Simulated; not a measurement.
What does this script print? It uses an electronic-structure code, Python API.

Script `robust_dyal.py`:
```python
'''Stop the SCF of DyAl from a callback once the residual is small.'''

import dft
from pymatgen.core import Lattice, Structure
from pymatgen.io.ase import AseAtomsAdaptor

pmg_structure = Structure(
    Lattice([(3.5835634, 0.0, 0.0), (0.0, 3.5835634, 0.0), (0.0, 0.0, 3.5835634)]),
    ['Dy', 'Al'],
    [
        (0.5, 0.5, 0.5),
        (0.0, 0.0, 0.0),
    ],
)
cell = dft.Crystal.from_ase(AseAtomsAdaptor.get_atoms(pmg_structure)).moments(Dy=3.5)

setup = cell.calculation()
setup = setup.scf(tolerance=1e-07)
setup = setup.kpoints(7, 7, 7)
setup = setup.spin('collinear').occupations('fermi_dirac', width=100 * dft.meV)
setup = setup.functional('PBEsol')

token = dft.CancelToken()


def watch(event):
    if event['event'] == 'scf_iter':
        row = event['data']
        print(f'iteration {row["iter"]:2d}  Harris-Foulkes {row["harris_foulkes_ev"]:.5f} eV  residual {row["dr2_ev"]:.2e} eV')
        if row['dr2_ev'] < 1e-3:
            token.cancel()


try:
    setup.session().plan().execute(on_event=watch, cancel=token)
    print('finished before the stop was seen')
except dft.CancelledError:
    print('stopped by the token')
```

```console
$ python robust_dyal.py
DeckWarning: basis.ecutwfc = 420 eV, auto-derived from the records' recommended cutoffs: set by Dy (normal level)
DeckWarning: where this run starts from atoms, the 4f shell of Dy (site 0, from 0) starts with a moment of 4.54 μB, by Hund's first rule and in the place of the 3.50 μB that the deck gives it, the electrons of either spin spread evenly over its orbitals. The first iterations hold it so, then one of them chooses the [...]
iteration  1  Harris-Foulkes -11022.76035 eV  residual 5.00e-01 eV
iteration  2  Harris-Foulkes -11022.04842 eV  residual 2.09e-01 eV
iteration  3  Harris-Foulkes -11022.21538 eV  residual 1.99e-01 eV
iteration  4  Harris-Foulkes -11021.56774 eV  residual 4.97e-04 eV
stopped by the token
```
(Warnings from the package without file and line, shortened.)

Reading the output:
- Total energies depend on the potentials; only differences at equal settings carry meaning. A total without «per atom» is that of the cell as typed.
- Open f shells: without a Hubbard U, without spin-orbit coupling; the state reached hangs on the start and needn't be the lowest.
- This cell is a computed structure, which may not be the phase found in nature.
- Hardware and time: 4.7 s on 1 thread of Arm Neoverse N1, on a shared host, peak memory 0.38 GiB.

(Lines on the test bed's own set-up are left out of the output.)
